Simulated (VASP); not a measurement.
# K3AlH6 (P2_1/c) in VASP: electric field gradients with PBE

Aim: the electric field gradients of K3AlH6 with PBE.

Everything below comes from runs of VASP 6.6.1. Logs are shortened: lines on timing, memory, paths and dates and some standing lists are left out, and cuts for length are marked.

## 1. The cell of the first run

Symmetry: P2_1/c, No. 14, monoclinic system. Conventional cell: a = 5.975 Å, b = 6.012 Å, c = 10.327 Å, α = 90.00°, β = 124.79°, γ = 90.00°. Within 3.4 Å of K (site symmetry -1) lie 6 H at 2.54 to 2.56 Å. Within 3.9 Å of K (site symmetry 1) lie 12 H at 2.70 to 3.56 Å and 4 Al at 3.54 to 3.81 Å and 4 K at 3.55 to 3.82 Å. Al (site symmetry -1) has 6 H at 1.76 to 1.77 Å within 2.3 Å. Within 2.7 Å of H (site symmetry 1) lie 1 Al at 1.77 Å and 4 H at 2.49 to 2.50 Å and 2 K at 2.56 to 2.70 Å. H (site symmetry 1) has 1 Al at 1.76 Å within 2.3 Å. Within 2.3 Å of H (site symmetry 1) lie 1 Al at 1.76 Å.

## 2. Electric field gradients, PBE

The input, INCAR:

```
SYSTEM = K3AlH6
  PREC = Accurate
  ENCUT = 520
  EDIFF = 1E-8
  ISMEAR = -1
  SIGMA = 0.02
  LREAL = Auto
  LASPH = .True.
  NELM = 100
  ALGO = Fast
  ISIF = 2
  LWAVE = .False.
  LCHARG = .False.
  GGA = PE
  LEFG = .True.
  NBANDS = 52
```

The input, KPOINTS:

```
Automatic mesh
0
Gamma
  6 5 4
  0 0 0
```

The input, POSCAR:

```
K3AlH6
1.0
    5.9751439693      0.0000000000      0.0000000000
    0.0000000000      6.0124319400      0.0000000000
   -5.8916809904      0.0000000000      8.4809446789
K Al H
6 2 12
Direct
    0.5000000000      0.5000000000      0.0000000000
    0.5000000000      0.0000000000      0.5000000000
    0.2429287500      0.0283071700      0.7490562100
    0.7570712500      0.5283071700      0.7509437900
    0.7570712500      0.9716928300      0.2509437900
    0.2429287500      0.4716928300      0.2490562100
    0.0000000000      0.5000000000      0.5000000000
    0.0000000000      0.0000000000      0.0000000000
    0.1311751000      0.2617676800      0.4642321400
    0.8688249000      0.7617676800      0.0357678600
    0.8688249000      0.7382323200      0.5357678600
    0.1311751000      0.2382323200      0.9642321400
    0.7926145400      0.1711313200      0.0290812300
    0.2073854600      0.6711313200      0.4709187700
    0.2073854600      0.8288686800      0.9709187700
    0.7926145400      0.3288686800      0.5290812300
    0.2619762500      0.0194606000      0.2029777400
    0.7380237500      0.5194606000      0.2970222600
    0.7380237500      0.9805394000      0.7970222600
    0.2619762500      0.4805394000      0.7029777400
```

Potentials or basis: VASP PAW PBE potentials, release 64 (K_sv, Al, H).

Run with:

```bash
cat potpaw_PBE.64/K_sv/POTCAR potpaw_PBE.64/Al/POTCAR potpaw_PBE.64/H/POTCAR > POTCAR
mpirun -np 1 vasp_std > vasp.out
```

OUTCAR:

```text
SYSTEM = K3AlH6
   PREC = Accurate
   ENCUT = 520
   EDIFF = 1E-8
   ISMEAR = -1
   LREAL = Auto
   LASPH = .True.
   NELM = 100
   ISIF = 2
   GGA = PE

 ion  position               nearest neighbor table
   1  0.500  0.500  0.000-   3 3.55   5 3.55   6 3.65   4 3.65   6 3.68   4 3.68
   2  0.500  0.000  0.500-   4 3.55   6 3.55   3 3.65   5 3.65   3 3.68   5 3.68
   3  0.243  0.028  0.749-   7 3.54   1 3.55   2 3.65   2 3.68
   4  0.757  0.528  0.751-   8 3.54   2 3.55   1 3.65   1 3.68
   5  0.757  0.972  0.251-   7 3.54   1 3.55   2 3.65   2 3.68
   6  0.243  0.472  0.249-   8 3.54   2 3.55   1 3.65   1 3.68
   7  0.000  0.500  0.500-  14 1.76  16 1.76  18 1.76  20 1.76   9 1.77  11 1.77   3 3.54   5 3.54

   8  0.000  0.000  0.000-  13 1.76  15 1.76  17 1.76  19 1.76  10 1.77  12 1.77   4 3.54   6 3.54

   9  0.131  0.262  0.464-   7 1.77
  10  0.869  0.762  0.036-   8 1.77
  11  0.869  0.738  0.536-   7 1.77
  12  0.131  0.238  0.964-   8 1.77
  13  0.793  0.171  0.029-   8 1.76
  14  0.207  0.671  0.471-   7 1.76
  15  0.207  0.829  0.971-   8 1.76
  16  0.793  0.329  0.529-   7 1.76
  17  0.262  0.019  0.203-   8 1.76
  18  0.738  0.519  0.297-   7 1.76
  19  0.738  0.981  0.797-   8 1.76
  20  0.262  0.481  0.703-   7 1.76

  LATTYP: Found a simple monoclinic cell.
 ALAT       =     5.9751439693
 B/A-ratio  =     1.0062405142
 C/A-ratio  =     1.4194394984
 COS(beta)  =    -0.0098407596

  Lattice vectors:

 A1 = (   5.9751439693,   0.0000000000,   0.0000000000)
 A2 = (   0.0000000000,  -6.0124319400,   0.0000000000)
 A3 = (  -0.0834629789,   0.0000000000,  -8.4809446789)

Analysis of symmetry for initial positions (statically):
=====================================================================
 Subroutine PRICEL returns:
 Original cell was already a primitive cell.

 Routine SETGRP: Setting up the symmetry group for a
 simple monoclinic supercell.

 Subroutine GETGRP returns: Found  4 space group operations
 (whereof  2 operations were pure point group operations)
 out of a pool of  4 trial point group operations.

The static configuration has the point symmetry S_2 .
 The point group associated with its full space group is C_2h.

Analysis of symmetry for dynamics (positions and initial velocities):
=====================================================================
 Subroutine PRICEL returns:
 Original cell was already a primitive cell.

 Routine SETGRP: Setting up the symmetry group for a
 simple monoclinic supercell.

 Subroutine GETGRP returns: Found  4 space group operations
 (whereof  2 operations were pure point group operations)
 out of a pool of  4 trial point group operations.

The dynamic configuration has the point symmetry S_2 .
 The point group associated with its full space group is C_2h.

 Subroutine INISYM returns: Found  4 space group operations
 (whereof  2 operations are pure point group operations),
 and found     1 'primitive' translations

----------------------------------------------------------------------------------------

                                     Primitive cell

  volume of cell :     304.6792

  direct lattice vectors                    reciprocal lattice vectors
     5.975143969  0.000000000  0.000000000     0.167359984  0.000000000  0.116264364
     0.000000000  6.012431940  0.000000000     0.000000000  0.166322049  0.000000000
    -5.891680990  0.000000000  8.480944679     0.000000000  0.000000000  0.117911393

  length of vectors
     5.975143969  6.012431940 10.326583537     0.203781173  0.166322049  0.117911393

  position of ions in fractional coordinates (direct lattice)
     0.500000000  0.500000000  0.000000000
     0.500000000  0.000000000  0.500000000
     0.242928750  0.028307170  0.749056210
     0.757071250  0.528307170  0.750943790
     0.757071250  0.971692830  0.250943790
     0.242928750  0.471692830  0.249056210
[... 12 lines left out ...]
     0.738023750  0.980539400  0.797022260
     0.261976250  0.480539400  0.702977740

  ion indices of the primitive-cell ions
   primitive index   ion index
[... 99 lines left out ...]
   ISYM   =      2    0-nonsym 1-usesym 2-fastsym
   POTIM  = 0.5000    time-step for ionic-motion
   TEBEG  =    0.0;   TEEND  =   0.0 temperature during run
   PSTRESS=    0.0 pullay stress
   NELECT =      72.0000    total number of electrons
   NUPDOWN=      -1.0000    fix difference up-down
   EMIN   =  10.00;   EMAX   =-10.00  energy-range for DOS
   EFERMI =   0.00;   METHOD = LEGACY
   ISMEAR =    -1;   SIGMA  =   0.02  broadening in eV -4-tet -1-fermi 0-gaus
   EFERMI_NEDOS =   21; number of points for ismear=-14 and -15
   IALGO  =     68    algorithm
   IMIX   =      4    mixing-type and parameters
     AMIX     =   0.40;   BMIX     =  1.00
     AMIX_MAG =   1.60;   BMIX_MAG =  1.00
  volume/ion in A,a.u.               =      15.23       102.80
  Fermi-wavevector in a.u.,A,eV,Ry     =   1.012134  1.912656 13.938019  1.024416
  Thomas-Fermi vector in A             =   2.145225
   LORBIT       =      0    0 simple, 1 ext, 2 COOP (PROOUT), +10 PAW based schemes
   GGA     = PE    functional components
   LHFCALC =     F    Hartree Fock is set to
   AEXX    =    0.0000 exact exchange contribution
   IVDW    =     0    specifies the selected vdW correction
   LEPSILON=     F    determine dielectric tensor
   LRPA    =     F    only Hartree local field effects (RPA)
 non-spin polarized calculation
 RMM-DIIS sequential band-by-band and
  energy-cutoff  :      520.00
  volume of cell :      304.68
 maximum number of plane-waves:      8224
 NGX is ok and might be reduce to    48
   NGX = 23   NGY = 23   NGZ = 39

 number of electron      72.0000000 magnetization

 Free energy of the ion-electron system (eV)
  ---------------------------------------------------
  ext. energy  EPLUGINS =         0.00000000
  ---------------------------------------------------
  free energy    TOTEN  =       -58.58246499 eV

  energy without entropy =      -58.58246499  energy(sigma->0) =      -58.58246499

 E-fermi :   0.1120     XC(G=0):  -7.9025

 val. band max:       -0.3258871886   @ k =   0.5000   0.0000   0.0000
 cond. band min:       2.6470281083   @ k =   0.0000   0.0000   0.0000
 fundamental gap:      2.9729152969
 Fermi energy:         0.1120126591

 k-point     1 :       0.0000    0.0000    0.0000
  band No.  band energies     occupation
      1     -29.7435      2.00000
      2     -29.7246      2.00000
      3     -29.7185      2.00000
      4     -29.7134      2.00000
      5     -29.5990      2.00000
      6     -29.5853      2.00000
[... 1213 lines left out ...]
     47       5.9300      0.00000
     48       6.0827      0.00000

 [... further k-points ...]

 [bands above 48 left out]

------------------------ aborting loop because EDIFF is reached ----------------------------------------

  FORCE on cell =-STRESS in cart. coord.  units (eV):
  Direction    XX          YY          ZZ          XY          YZ          ZX
  --------------------------------------------------------------------------------------
  -------------------------------------------------------------------------------------
  Total        1.4852393      1.4906259      1.5606063      0.0000000      0.0000000      0.0032343
  in kB        7.8102375      7.8385630      8.2065602      0.0000000      0.0000000      0.0170076
  external PRESSURE =       7.9517869 kB  Pullay stress =       0.0000000 kB

 VOLUME and BASIS-vectors are now :
 -----------------------------------------------------------------------------
  energy-cutoff  :      520.00
  volume of cell :      304.68
      direct lattice vectors                 reciprocal lattice vectors
     5.975143969  0.000000000  0.000000000     0.167359984  0.000000000  0.116264364
     0.000000000  6.012431940  0.000000000     0.000000000  0.166322049  0.000000000
    -5.891680990  0.000000000  8.480944679     0.000000000  0.000000000  0.117911393

 POSITION                                       TOTAL-FORCE (eV/Angst)
 -----------------------------------------------------------------------------------
      2.98757      3.00622      0.00000         0.000000     -0.000000     -0.000000
      0.04173      0.00000      4.24047         0.000000     -0.000000     -0.000000
     -2.96167      0.17019      6.35270         0.002114     -0.015623     -0.001895
      0.09929      3.17641      6.36871        -0.002114     -0.015623      0.001895
      3.04513      5.84224      2.12824        -0.002114      0.015623      0.001895
     -0.01583      2.83602      2.11223         0.002114      0.015623     -0.001895
[... 12 lines left out ...]
     -0.28600      5.89543      6.75950        -0.019664     -0.001533     -0.073710
     -2.57637      2.88921      5.96192         0.019664     -0.001533      0.073710
 -----------------------------------------------------------------------------------
    total drift:                                0.000000      0.000000     -0.000000

  FREE ENERGIE OF THE ION-ELECTRON SYSTEM (eV)
  ---------------------------------------------------
  free  energy   TOTEN  =       -58.5824649899 eV

  energy  without entropy=      -58.5824649899  energy(sigma->0) =      -58.58246499

 Electric field gradients (V/A^2)
---------------------------------------------------------------------
 ion       V_xx      V_yy      V_zz      V_xy      V_xz      V_yz
---------------------------------------------------------------------
   1      -0.192     0.754    -0.563     1.334    -1.161     0.028
   2      -0.192     0.754    -0.563    -1.334    -1.161    -0.028
   3      -0.287     0.143     0.143    -5.959     0.735     2.210
   4      -0.287     0.143     0.143     5.959     0.735    -2.210
   5      -0.287     0.143     0.143    -5.959     0.735     2.210
   6      -0.287     0.143     0.143     5.959     0.735    -2.210
[... 12 lines left out ...]
  19      -2.712    -3.208     5.920    -0.010     1.770     0.619
  20      -2.712    -3.208     5.920     0.010     1.770    -0.619
---------------------------------------------------------------------

 Electric field gradients after diagonalization (V/A^2)
 (convention: |V_zz| > |V_xx| > |V_yy|)
----------------------------------------------------------------------
 ion       V_xx      V_yy      V_zz     asymmetry (V_yy - V_xx)/ V_zz
----------------------------------------------------------------------
   1       1.892     0.005    -1.897       0.995
   2       1.892     0.005    -1.897       0.995
   3       6.099     0.569    -6.668       0.829
   4       6.099     0.569    -6.668       0.829
   5       6.099     0.569    -6.668       0.829
   6       6.099     0.569    -6.668       0.829
[... 12 lines left out ...]
  19      -3.313    -2.994     6.307       0.050
  20      -3.313    -2.994     6.307       0.050
----------------------------------------------------------------------

           NMR quadrupolar parameters

 Cq : quadrupolar parameter    Cq=e*Q*V_zz/h
 eta: asymmetry parameters     (V_yy - V_xx)/ V_zz
 Q  : nuclear electric quadrupole moment in mb (millibarn)
----------------------------------------------------------------------
 ion       Cq(MHz)       eta       Q (mb)
----------------------------------------------------------------------
   1      -0.005       0.995       1.000
   2      -0.005       0.995       1.000
   3      -0.016       0.829       1.000
   4      -0.016       0.829       1.000
   5      -0.016       0.829       1.000
   6      -0.016       0.829       1.000
[... 12 lines left out ...]
  19       0.015       0.050       1.000
  20       0.015       0.050       1.000
----------------------------------------------------------------------
```

Run time: 18 min. Hardware: 1 thread of Intel Xeon 6975P-C (Granite Rapids), shared host; peak memory 0.69 GiB.

Results:

* Free energy: -58.5825 eV
* Pressure: 0.8 GPa
* Largest force: 0.076 eV/Å
* Band gap on the k mesh: 2.97 eV (least direct gap 3.03 eV)
* Largest electric field gradient by atom: K -1.9, -6.7 (each value once); Al -1.5; H +6.2, +6.3 (each value once) V/Å²

Forces in eV/Å, atoms in the order of the input:
```
K    0.000  0.000  0.000
K    0.000  0.000  0.000
K    0.002 -0.016 -0.002
K   -0.002 -0.016  0.002
K   -0.002  0.016  0.002
K    0.002  0.016 -0.002
Al   0.000  0.000  0.000
Al   0.000  0.000  0.000
H    0.044 -0.059 -0.010
H   -0.044 -0.059  0.010
H   -0.044  0.059  0.010
H    0.044  0.059 -0.010
H   -0.056  0.048  0.011
H    0.056  0.048 -0.011
H    0.056 -0.048 -0.011
H   -0.056 -0.048  0.011
H    0.020  0.002  0.074
H   -0.020  0.002 -0.074
H   -0.020 -0.002 -0.074
H    0.020 -0.002  0.074
```

Levels at points of the mesh, in eV from the valence-band top:
| k point | band 33 | band 34 | band 35 | band 36 | band 37 | band 38 | band 39 | band 40 |
| --- | --- | --- | --- | --- | --- | --- | --- | --- |
| (0.00, 0.00, 0.00) | -0.80 | -0.46 | -0.36 | -0.06 | 2.97 | 3.42 | 4.73 | 4.78 |
| (0.50, 0.00, 0.00) | -0.18 | -0.16 | -0.09 | 0.00 | 3.98 | 4.03 | 4.68 | 4.73 |
| (0.00, 0.00, 0.50) | -0.37 | -0.37 | -0.27 | -0.27 | 3.99 | 3.99 | 4.07 | 4.07 |
| (0.50, 0.00, 0.50) | -0.34 | -0.34 | -0.09 | -0.09 | 4.31 | 4.31 | 4.42 | 4.42 |

Electric field gradients, principal values (V/Å²):
```
atom   least  middle  greatest (by size)
 1 K   0.005   1.892              -1.897
 2 K   0.005   1.892              -1.897
 3 K   0.569   6.099              -6.668
 4 K   0.569   6.099              -6.668
 5 K   0.569   6.099              -6.668
 6 K   0.569   6.099              -6.668
7 Al   0.058   1.404              -1.462
8 Al   0.058   1.404              -1.462
 9 H  -2.981  -3.195               6.176
10 H  -2.981  -3.195               6.176
11 H  -2.981  -3.195               6.176
12 H  -2.981  -3.195               6.176
13 H  -3.011  -3.303               6.315
14 H  -3.011  -3.303               6.315
15 H  -3.011  -3.303               6.315
16 H  -3.011  -3.303               6.315
17 H  -2.994  -3.313               6.307
18 H  -2.994  -3.313               6.307
19 H  -2.994  -3.313               6.307
20 H  -2.994  -3.313               6.307
```

Caveat: without QUAD_EFG the Cq values of the log hold for a quadrupole moment of 1 mb, not for the nuclei. A k mesh can miss the band edges.
